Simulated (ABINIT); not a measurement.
**Au: equation of state with PBE**

Au:

```xyz
1
Lattice="0.0000 2.0350 2.0350 2.0350 0.0000 2.0350 2.0350 2.0350 0.0000" Properties=species:S:1:pos:R:3 pbc="T T T"
Au    0.0000    0.0000    0.0000
```

```
Program             : ABINIT 10.8.3 (patched build)
Task                : equation of state
Functional          : PBE
Potentials or basis : SPMS NC PBE v1.0
Cutoff              : 490 eV
k mesh              : 11 × 11 × 11
Occupations         : fermi-dirac, width 0.05 eV
Spin                : no spin polarisation
```

```
Equilibrium volume : 17.96 Å³/atom (rough: see the caveat)
Bulk modulus       : 143 GPa (rough)
```

Energy against volume, from the lowest point:
```tsv
volume (Å³/atom)	energy (meV/atom)
15.843	147.21
16.181	99.10
16.518	62.02
16.855	34.65
17.192	15.84
17.529	4.59
17.866	0.00
```

It took 83 s on 1 thread of Arm Neoverse N1, with other jobs on the host, peak memory 0.09 GiB.

Caveat: pressures at fixed basis lie under the slope of the energies; the minimum lies near or beyond the end of the volumes run. The run has no spin-orbit coupling, so splittings on Au are missing.
